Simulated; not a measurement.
**Relaxation: NaNiO2**

Launch command:

```bash
dft run input.yaml --threads 2 --pin off --max-ram 4096MiB --backend cpu --events-out ev --progress --plain --runs-dir out
```

Input:

```yaml
crystal:
  lattice:
    - [4.63566727, 1.43402374, -5.25073309]
    - [2.6724988, -1.43402374, 0.0]
    - [0.70933032, 1.43402374, 5.25073309]
  atoms:
    - { symbol: O, position: [0.2415, 0.278, 0.0365] }
    - { symbol: O, position: [0.7415, 0.278, 0.5365] }
    - { symbol: O, position: [0.2585, 0.722, 0.4635] }
    - { symbol: O, position: [0.7585, 0.722, 0.9635] }
    - { symbol: Ni, position: [0.0, 0.0, 0.0] }
    - { symbol: Ni, position: [0.5, 0.0, 0.5] }
    - { symbol: Na, position: [0.0, 0.5, 0.5] }
    - { symbol: Na, position: [0.5, 0.5, 0.0] }
kpoints:
  mp_grid: { grid: [4, 7, 4], shift: [0, 0, 0] }
magnetization:
  spin_polarized: true
scf:
  occupations: { method: fermi_dirac }
  lower_state_search: "off"
hamiltonian:
  pseudopotentials: { kind: paw }
  xc: r2scan
basis:
  ecutwfc: 500
  fft_grid_basis: typed
relax:
  max_steps: 40
output:
  forces: true
  stress: true
  eigenvalues: true
  bader: true
  populations: true
  elf: true
  write_potential: true
  volumetric_format: npy
  dos:
    e_range: [-12, 8]
    de: 0.05
    projected: { site_lists: { Na: [Na], Ni: [Ni], O: [O] } }
  write_density: true
checkpoint:
  read: saved_state
```

Origin of the cell: a database entry, scaled a little.

The smearing width isn't typed, so it takes its default of 0.1 eV.

The saved state is a converged single point of the same cell, with its larger moments on Ni5 up, Ni6 up.

Output (shortened):

```
SCF iter   1: F=-16942.692258 eV  HF=-16940.384982 eV  Δρ=3.02e-2  dr2=8.04e-2  dr2_τ=8.49e-3  dr2_m=1.59e-1  M=2.000 μB ∫|m|=2.274 μB
SCF iter   2: F=-16942.745010 eV  HF=-16941.562783 eV  Δρ=2.15e-2  dr2=4.14e-2  dr2_τ=1.47e-1  dr2_m=7.90e-2  M=2.000 μB ∫|m|=2.261 μB
SCF iter   3: F=-16942.763546 eV  HF=-16942.779842 eV  Δρ=4.01e-3  dr2=2.03e-2  dr2_τ=2.67e-4  dr2_m=7.97e-4  M=2.000 μB ∫|m|=2.260 μB
SCF iter   4: F=-16942.780367 eV  HF=-16942.780985 eV  Δρ=1.12e-3  dr2=1.85e-3  dr2_τ=8.99e-5  dr2_m=2.11e-4  M=2.000 μB ∫|m|=2.260 μB
SCF iter   5: F=-16942.781370 eV  HF=-16942.781256 eV  Δρ=7.92e-4  dr2=5.11e-4  dr2_τ=1.56e-5  dr2_m=1.28e-4  M=2.000 μB ∫|m|=2.260 μB  defer=1
SCF iter   6: F=-16942.781479 eV  HF=-16942.781591 eV  Δρ=3.41e-4  dr2=2.01e-4  dr2_τ=1.65e-6  dr2_m=1.91e-5  M=2.000 μB ∫|m|=2.260 μB  defer=1
SCF iter   7: F=-16942.781562 eV  HF=-16942.781599 eV  Δρ=1.54e-4  dr2=6.89e-5  dr2_τ=7.71e-7  dr2_m=4.95e-6  M=2.000 μB ∫|m|=2.261 μB  defer=1
SCF iter   8: F=-16942.781580 eV  HF=-16942.781589 eV  Δρ=8.54e-5  dr2=1.88e-5  dr2_τ=2.06e-7  dr2_m=1.95e-6  M=2.000 μB ∫|m|=2.261 μB  defer=1
SCF iter   9: F=-16942.781583 eV  HF=-16942.781588 eV  Δρ=6.12e-5  dr2=9.14e-6  dr2_τ=7.33e-8  dr2_m=7.29e-7  M=2.000 μB ∫|m|=2.261 μB  defer=1
SCF iter  10: F=-16942.781588 eV  HF=-16942.781587 eV  Δρ=1.21e-5  dr2=8.76e-8  dr2_τ=1.30e-9  dr2_m=3.46e-8  M=2.000 μB ∫|m|=2.261 μB
SCF iter  11: F=-16942.781588 eV  HF=-16942.781588 eV  Δρ=8.14e-6  dr2=5.82e-8  dr2_τ=7.16e-10  dr2_m=1.07e-8  M=2.000 μB ∫|m|=2.261 μB
relax step   1: F+E_penalty+E_count = -16942.781588 eV  Δ(F+E_penalty+E_count) = +0.000e0 eV  max|allowed force component| = 1.078e0 eV/Å  Δτ_max = 0.0000 Å  (11 SCF iters, accepted)
relax step   2: F+E_penalty+E_count = -16942.895681 eV  Δ(F+E_penalty+E_count) = -1.141e-1 eV  max|allowed force component| = 5.165e-1 eV/Å  Δτ_max = 0.0342 Å  (7 SCF iters, dr2 threshold 7.27e-5 eV, accepted)
relax step   3: F+E_penalty+E_count = -16942.934623 eV  Δ(F+E_penalty+E_count) = -3.894e-2 eV  max|allowed force component| = 4.734e-2 eV/Å  Δτ_max = 0.0339 Å  (7 SCF iters, dr2 threshold 1.67e-5 eV, accepted)
relax step   4: F+E_penalty+E_count = -16942.935717 eV  Δ(F+E_penalty+E_count) = -1.094e-3 eV  max|allowed force component| = 6.021e-3 eV/Å  Δτ_max = 0.0083 Å  (8 SCF iters, dr2 threshold 1.40e-7 eV, accepted)
relax step   5: F+E_penalty+E_count = -16942.935717 eV  Δ(F+E_penalty+E_count) = -2.382e-8 eV  max|allowed force component| = 6.063e-3 eV/Å  Δτ_max = 0.0000 Å  (3 SCF iters, accepted)
SCF 6 converged in 2 iterations: F = -16942.935717 eV  dr2 = 2.21e-9
SCF converged after 2 iterations
Magnetization: 2.0002 μB (40.0001 up, 37.9999 down)
Absolute magnetization: 2.2165 μB (∫|ρ↑−ρ↓|, with the PAW one-centre terms)
Spin contamination: 0.0536 ħ² per cell (⟨S²⟩ above its minimum at these occupations)
Per-site moments (μB) at R_I (Å): [(0.052918, 0.789153), (0.052918, 0.789153), (0.052918, 0.789153), (0.052918, 0.789153), (0.856290, 0.789153), (0.856290, 0.789153), (0.002364, 0.969160), (0.002364, 0.969160)]
Free energy (F): -16942.935717 eV
Harris-Foulkes:  -16942.935717 eV  (|F-HF|=8.37e-9)
Internal energy: -16942.914917 eV  (E = F + TS)
E sigma→0 (E₀):  -16942.925317 eV
Entropy (-TS):   -0.020800 eV (-2.600 meV/atom)
Fermi energy:    9.285423 eV
--- Per-component energies (eV) ---
  E_band       = -1287.613114
  E_kinetic    = 1496.506918
  E_local      = -12643.658364  (includes V_loc(G=0)·N_el)
  E_nonlocal   = 1696.721272
  E_hartree    = 5111.494503
  E_xc         = -523.871101
  E_vxc        = -764.102302  (∫ρ·V_xc dr)
  E_paw        = -4451.552236  (= ΣΔE_a)
  E_vpaw       = -1349.079978  (= ΣTr[D̂ρ^β])
  E_aug_tail   = 0.005045  (compensation charges beyond the density's cutoff)
  E_vtau       = 53.004155  (kinetic-family band-sum trace: ∫τ·v_τ [+ j·A + Jᵃ·Aᵃ] dr)
  E_ewald      = -7627.780519
  E_core_change = -0.780435  (= ΣΔE_core)
  E_smearing   = -0.020800  (= −TS)
  Σ components = -16942.935717   (vs F -16942.935717, Δ=0.00e0)
--- Forces (eV/Å), atoms counted from 1 ---
  atom   1  O      0.006078    -0.000079    -0.004732
  atom   2  O      0.006078    -0.000079    -0.004732
  atom   3  O     -0.006078     0.000079     0.004732
  atom   4  O     -0.006078     0.000079     0.004732
  atom   5  Ni     0.000000    -0.000000    -0.000000
  atom   6  Ni     0.000000    -0.000000    -0.000000
  atom   7  Na     0.000000     0.000000     0.000000
  atom   8  Na     0.000000     0.000000     0.000000
  max |Σ_I F_I| component: 8.67e-19 eV/Å
--- Stress (GPa, compression-positive) ---
       -2.655450      -0.000468      -0.490967
       -0.000477      -5.742138      -0.000769
       -0.491540      -0.000766      -3.554478
  P = ⅓ Tr σ = -3.9840 GPa (-39.840 kbar)
--- Relaxed structure (5 steps of the walk, 5 accepted, 0 SCFs on fresh bases) ---
  F+E_penalty+E_count = -16942.935717 eV   max|allowed force component| = 6.063e-3 eV/Å
  atoms:
    - { symbol: O, position: [0.240653, 0.287629, 0.047010] }
    - { symbol: O, position: [0.740653, 0.287629, 0.547010] }
    - { symbol: O, position: [0.259347, 0.712371, 0.452990] }
    - { symbol: O, position: [0.759347, 0.712371, 0.952990] }
    - { symbol: Ni, position: [0.0, 0.0, 0.0] }
    - { symbol: Ni, position: [0.5, 0.0, 0.5] }
    - { symbol: Na, position: [-2.775e-17, 0.500000, 0.500000] }
    - { symbol: Na, position: [0.5, 0.5, 5.551e-17] }
--- Löwdin populations: 8 sites ---
  site symbol       q [e]    m [muB]
     0      O      6.9304     0.0727
     1      O      6.9304     0.0727
     2      O      6.9304     0.0727
     3      O      6.9304     0.0727
     4     Ni     16.7325     0.8494
     5     Ni     16.7325     0.8494
     6     Na      8.2526     0.0047
     7     Na      8.2526     0.0047
  spilling = 0.003948 (of n_electrons = 78.000000)
--- Bader charges: 8 sites ---
  site symbol  charge [e]  shift [e]    m [muB]
     0      O     -1.1330     0.0046     0.0550
     1      O     -1.1330     0.0046     0.0550
     2      O     -1.1330     0.0046     0.0550
     3      O     -1.1330     0.0046     0.0550
     4     Ni      1.4026     0.0100     0.8863
     5     Ni      1.4026     0.0100     0.8863
     6     Na      0.8634     0.0007     0.0037
     7     Na      0.8633     0.0007     0.0037
  estimated error of the sums over rays = 2.9e-4 e
```

The starting structure.

Space group C2/m (No. 12); the run's cell has a = 7.150 Å, b = 3.033 Å, c = 5.489 Å, α = 90.55°, β = 124.50°, γ = 61.54°. Shortest distances: Ni–O 1.96 Å, Na–O 2.30 Å, O–O 2.66 Å, Ni–Ni 2.87 Å, Na–Na 2.87 Å, Na–Ni 3.12 Å.

The relaxed structure.

Space group C2/m (No. 12); the run's cell has a = 7.150 Å, b = 3.033 Å, c = 5.489 Å, α = 90.55°, β = 124.50°, γ = 61.54°. Shortest distances: Ni–O 1.91 Å, Na–O 2.35 Å, O–O 2.53 Å, Ni–Ni 2.87 Å, Na–Na 2.87 Å, Na–Ni 3.12 Å.

- Free energy lowered by: 19.3 meV/atom
- Final pressure: -3.98 GPa
- Relaxation steps listed: 5
- Site moments at the end (small spheres, which read low): Ni5 +0.9, Ni6 +0.9 μB
- Total moment: 2.00 μB

Caveats: the SCF threshold is looser than advised for a stress; the k mesh is coarse if the cell is a metal; the relaxation held the start's symmetry, so the end may be a saddle point.

It ran for 250 s of wall time on 2 CPU thread(s) of a shared host, from a saved density.
